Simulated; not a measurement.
# Two inputs for K2ThMo3O12

Cell: a refined structure from the COD, atoms as given.

```cif
data_K2ThMo3O12
_symmetry_space_group_name_H-M 'C2/c'
_symmetry_Int_Tables_number 15
_cell_length_a 17.6490
_cell_length_b 12.1430
_cell_length_c 5.3688
_cell_angle_alpha 90.000
_cell_angle_beta 105.756
_cell_angle_gamma 90.000
loop_
_atom_site_label
_atom_site_type_symbol
_atom_site_symmetry_multiplicity
_atom_site_Wyckoff_symbol
_atom_site_fract_x
_atom_site_fract_y
_atom_site_fract_z
K K 8 f 0.6663 0.8776 0.9228
Th Th 4 e 0.5000 0.3738 0.2500
Mo7 Mo 4 e 0.5000 0.1451 0.7500
Mo9 Mo 8 f 0.8435 0.8891 0.6019
O13 O 8 f 0.9261 0.9611 0.8486
O17 O 8 f 0.4259 0.0626 0.5680
O21 O 8 f 0.7752 0.9720 0.3935
O25 O 8 f 0.7938 0.8008 0.7505
O29 O 8 f 0.4576 0.2290 0.9595
O33 O 8 f 0.6095 0.6879 0.6013
```

One atom of each set is listed; the run and its k-mesh use a cell of 36 atoms with edges of 10.71, 10.71, 5.37 Å.

Reference run. The numbers come from a DFT calculation (PBE, plane waves and PAW, scalar-relativistic, 420 eV cutoff, Γ-centred 2×2×4 k-points, Fermi–Dirac smearing 0.02 eV).

(1) The input is changed as follows: `hamiltonian.hubbard`: not typed → {sites: [{species: Mo, l: d, u_eff: 2.0}], double_counting: fll}. What happens to V_zz (10²¹ V/m²) and η?

## Answers

(1) 

```json
{"site": "K", "V_zz reference": "1.19", "η reference": "0.77", "V_zz changed": "1.20", "η changed": "0.77"}
{"site": "Th", "V_zz reference": "-18.92", "η reference": "0.90", "V_zz changed": "-19.00", "η changed": "0.90"}
{"site": "Mo7", "V_zz reference": "-2.75", "η reference": "0.59", "V_zz changed": "-2.77", "η changed": "0.56"}
{"site": "Mo9", "V_zz reference": "5.70", "η reference": "0.74", "V_zz changed": "5.91", "η changed": "0.68"}
{"site": "O13", "V_zz reference": "3.61", "η reference": "0.23", "V_zz changed": "3.58", "η changed": "0.25"}
{"site": "O17", "V_zz reference": "-2.10", "η reference": "0.20", "V_zz changed": "-2.06", "η changed": "0.19"}
{"site": "O21", "V_zz reference": "-2.37", "η reference": "0.24", "V_zz changed": "-2.32", "η changed": "0.29"}
{"site": "O25", "V_zz reference": "-2.26", "η reference": "0.35", "V_zz changed": "-2.23", "η changed": "0.35"}
{"site": "O29", "V_zz reference": "3.29", "η reference": "0.68", "V_zz changed": "3.28", "η changed": "0.67"}
{"site": "O33", "V_zz reference": "2.92", "η reference": "1.00", "V_zz changed": "2.91", "η changed": "0.97"}
```

The largest change of V_zz is on Mo9, from 5.70 to 5.91. In per cent, |V_zz| changes by +1 on K, 0 on Th, +1 to +4 on Mo, -2 to 0 on O (all sites that start above 0.5). SCF iterations: 11 and 15.

On the reference run: The largest force is 0.6 eV/Å, so the atoms aren't at the calculated equilibrium and relaxing them would move these values. Spin–orbit coupling is left out, which shifts gradients on Th by tens of per cent.

Run times: of two timed runs behind this (inputs of 36 atoms), the shorter needed 65 s of wall time and the longer 1.8 min, on one thread of Intel Xeon 6975P-C (Granite Rapids). Launch command: `dft run input.yaml --threads 1 --pin off --max-ram 3072MiB --backend cpu --events-out ev --progress --plain --runs-dir out`. The hosts were shared, and the program was a development build.
